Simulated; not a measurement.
LiBr (started from an entry of an open crystallographic database), relaxed with r2SCAN in a PAW code. It is cubic, Fm-3m (No. 225); a = 5.479 Å in the conventional setting, 20.56 Å³ an atom. Li is surrounded by 6 Br at 2.74 Å; Br is surrounded by 6 Li at 2.74 Å.

The axes x, y and z are those of this cell:
```xyz
2
Lattice="0.0000 2.7395 2.7395 2.7395 0.0000 2.7395 2.7395 2.7395 0.0000" Properties=species:S:1:pos:R:3 pbc="T T T"
Li    0.0000    0.0000    0.0000
Br    2.7395    2.7395    2.7395
```

Unstrained: The PBE gap is indirect, 4.985 eV (Γ–K (0.22 of the way from Γ) to Γ), below the direct gap of 4.991 eV at Γ. Least and direct gap differ so little that the kind isn't settled. With r2SCAN the valence top lies at Γ–K (0.22 of the way from Γ) and the conduction bottom at Γ, 5.877 eV higher; the smallest vertical gap, at Γ, is 5.879 eV. Least and direct gap differ so little that the kind isn't settled. With HSE06 the valence top lies at Γ–K (0.22 of the way from Γ) and the conduction bottom at Γ, 6.209 eV higher; the smallest vertical gap, at Γ, is 6.213 eV. Least and direct gap differ so little that the kind isn't settled. Meshes: PBE 8×8×8, r2SCAN 8×8×8, HSE06 6×6×6. Strains are changes of length per length. After each strain the atoms were relaxed again with r2SCAN within the symmetry that the strain leaves, so tilts or polar shifts that break it weren't tested; points keep the names that they have in the unstrained zone. The values are computed, spin-unpolarised, and not measurements.

**Question.** Estimate what isotropic -2.9 % on every length does to the gap.

**Answer.** PBE: the gap goes from 4.985 to 5.406 eV (+0.421 eV). r2SCAN: the gap goes from 5.877 to 6.343 eV (+0.466 eV). HSE06: the gap goes from 6.209 to 6.658 eV (+0.449 eV). The r2SCAN energy rises by 15.2 meV an atom.

**Question.** Apply epitaxial +1.91 % in the xy plane, free normal strain -1.33 %. How far does the gap move, against the unstrained cell?

**Answer.** PBE: the gap goes from 4.985 to 4.855 eV (-0.130 eV); least and direct gap lie within 0.04 eV, so its kind isn't settled. r2SCAN: the gap goes from 5.877 to 5.731 eV (-0.146 eV); least and direct gap lie within 0.04 eV, so its kind isn't settled. HSE06: the gap goes from 6.209 to 6.068 eV (-0.141 eV); least and direct gap lie within 0.04 eV, so its kind isn't settled. The r2SCAN energy rises by 2.2 meV an atom.

The runs are scalar-relativistic, without spin-orbit coupling.

Where an edge lies off the special points, it is a point of the mesh or the k point where a search put PBE's edge or least direct gap, reused for the other functionals, whose own edges may lie a little apart.

The meshes of the hybrids are coarse, so their gaps aren't converged to the digits shown.

Wall times with 2 atoms in the input: PBE single point (3 runs), 0.43 to 0.65 s each; r2SCAN single point (3 runs), 0.84 to 1.4 s each; HSE06 single point (3 runs), 13 to 18 s each. They ran on 4 threads of Arm Neoverse V1 or Intel Xeon Platinum 8375C (Ice Lake). Launch command: `dft run input.yaml --threads 4 --pin off --max-ram 5529MiB --backend cpu --events-out ev --progress --plain --runs-dir out`. Each time covers all that its run computed. The hosts were shared with other jobs. The program was a development build.
